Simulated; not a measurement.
**Calculated 17O NMR of the central transition for PNO**

Cell: a computed structure from the Materials Project (it need not be an observed phase).

```cif
data_structure
_symmetry_space_group_name_H-M 'P 1'
_symmetry_Int_Tables_number 1
_cell_length_a 7.1007
_cell_length_b 7.1007
_cell_length_c 8.6407
_cell_angle_alpha 125.110
_cell_angle_beta 125.110
_cell_angle_gamma 39.694
_cell_volume 220.18
loop_
_atom_site_label
_atom_site_type_symbol
_atom_site_fract_x
_atom_site_fract_y
_atom_site_fract_z
_atom_site_occupancy
P1 P 0.06149 0.60374 0.33300 1
P2 P 0.41029 0.91859 0.16409 1
P3 P 0.91859 0.41029 0.66409 1
P4 P 0.60374 0.06149 0.83300 1
P5 P 0.97675 0.02173 0.24841 1
P6 P 0.02173 0.97675 0.74841 1
N7 N 0.76259 0.65411 0.21589 1
N8 N 0.65411 0.76259 0.71589 1
N9 N 0.13409 0.72550 0.56028 1
N10 N 0.25863 0.88301 0.94261 1
N11 N 0.88301 0.25863 0.44261 1
N12 N 0.72550 0.13409 0.06028 1
O13 O 0.10789 0.70128 0.23571 1
O14 O 0.28564 0.91308 0.26646 1
O15 O 0.91308 0.28564 0.76646 1
O16 O 0.70128 0.10789 0.73571 1
O17 O 0.34150 0.24010 0.28356 1
O18 O 0.24010 0.34150 0.78356 1
```

Atoms are numbered from 1 in the order listed; like atoms form one site, named after its first atom.

The numbers come from a DFT calculation (r2SCAN, plane waves and PAW, scalar-relativistic, 500 eV cutoff, Γ-centred 5×5×4 k-points, Fermi–Dirac smearing 0.02 eV).

17O has I = 5/2 and Q = -25.58 mb (Pyykkö 2018); at 16.4 T its Larmor frequency is ν₀ = 94.7 MHz. Only the quadrupole interaction is simulated: positions count from each site's isotropic chemical shift, and shift anisotropy, dipolar and J coupling are left out.

Task: Simulate the second-order pattern (static powder, Gaussian broadening 2 kHz) of site O13 (2 P at 1.62 Å, angle 134°).

Result: The calculation gives C_Q = -9.01 MHz and η = 0.43, so ν_Q = 1.35 MHz and the centre of gravity lies at -57.6 ppm (-5.46 kHz).

(offset (kHz), height): (-26.78, 0), (-25.44, 7), (-24.09, 29), (-22.75, 44), (-21.41, 47), (-20.06, 50), (-18.72, 52), (-17.37, 55), (-16.03, 59), (-14.68, 63), (-13.34, 69), (-12.00, 79), (-10.65, 95), (-9.31, 100), (-7.96, 85), (-6.62, 76), (-5.28, 71), (-3.93, 69), (-2.59, 67), (-1.24, 67), (0.10, 64), (1.45, 58), (2.79, 59), (4.13, 67), (5.48, 86), (6.82, 100), (8.17, 72), (9.51, 51), (10.86, 43), (12.20, 28), (13.54, 6), (14.89, 0)

At O13 V_zz runs parallel to the line that joins its two neighbours (within 1°).

At this cell the r2SCAN pressure is -5 GPa, so with r2SCAN the cell would shrink if it were relaxed. The entry's cell may itself be off. The largest force is 0.4 eV/Å, so the atoms aren't at the calculated equilibrium and relaxing them would move these values.

The run took 2.4 min of wall time (2.4 min of CPU time) and 1.3 GiB at its peak, on 1 thread of Arm Neoverse V2 (aarch64; 8 cores open to the job, memory cap 2.5 GiB, no GPU), a shared host with a load of 0.6 a core.
